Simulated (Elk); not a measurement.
Cd: the change of interstitial charge with volume per atom

All results are calculated (Elk 11.2.3 patched). All-electron APW+lo DFT of a crystal at fixed atoms; charges and moments inside the muffin-tin spheres and between them, moments signed along the start.

Cell of the first row (space group Im-3m, No. 229):
```
CELL_PARAMETERS angstrom
-1.74790 1.74790 1.74790
1.74790 -1.74790 1.74790
1.74790 1.74790 -1.74790
ATOMIC_POSITIONS crystal
Cd 0.00000 0.00000 0.00000
```

Settings of every row: method all-electron APW+lo; functional PBE; relativity scalar; k mesh 13x13x13; filling fermi-dirac; smearing width 0.0816 eV; radius times cutoff 8; density cutoff 16 1/bohr; wave l max 10; potential l max 7; inner l max 3; radial mesh scale 2; empty states per atom 8; radial step 4; loop limit 120; point nuclei yes; added local orbitals none.

Atom:
| element | start moment (sign of the seed field) | sphere radius (Å) |
| --- | --- | --- |
| Cd | 0 | 1.3759 |

Limits: the cell comes from a prototype or a list of computed structures and needn't be the stable phase.

| row | volume per atom (Å³) | interstitial charge (electrons) |
| --- | --- | --- |
| 1 | 21.36 | 1.346709 |
| 2 | 21.815 | 1.362828 |
| 3 | 22.269 | 1.377616 |
| 4 | 22.496 | ? |
| 5 | 22.724 | 1.391328 |
| 6 | 22.951 | 1.397677 |
| 7 | 23.178 | 1.40382 |
| 8 | 23.633 | 1.415338 |
| 9 | 24.087 | 1.425868 |

Question: what interstitial charge should row 4 give?

Worked fit of interstitial charge. Take t = volume per atom − 23, in Å³. The shown rows have t = -1.64, -1.185, -0.731, -0.276, -0.049, 0.178, 0.633, 1.087. Least squares give interstitial charge = 1.399079 + 0.02748932 × t − 0.00267956 × t² electrons; a straight line predicts inner rows, each left out in turn, worse (root mean square 0.0016 against 8.6e-05 electrons). The rows lie off it by -0.000081, 0.000087, 0.000064, 0.000040, -0.000049, -0.000067, -0.000068, 0.000074 (root mean square 6.8e-05 electrons), a smooth pattern that one more power would take up: the form is only approximate. The withheld row has t = -0.504, so the fit gives 1.399079 + 0.02748932 × (-0.504) − 0.00267956 × (-0.504)² = 1.384544 electrons.

The calculation gave 1.38462 electrons. The fit lies 0.000076 electrons (0.096 % of the column's range) below it; its largest miss of a shown row is 0.000087 electrons.

Timing: 9 timed runs behind this needed 16 to 24 s of wall time each (median 22 s), on one thread of Arm Neoverse N1 or Arm Neoverse V1. Launch command: `OMP_NUM_THREADS=1 elk`. The hosts were shared, so the times are rough.
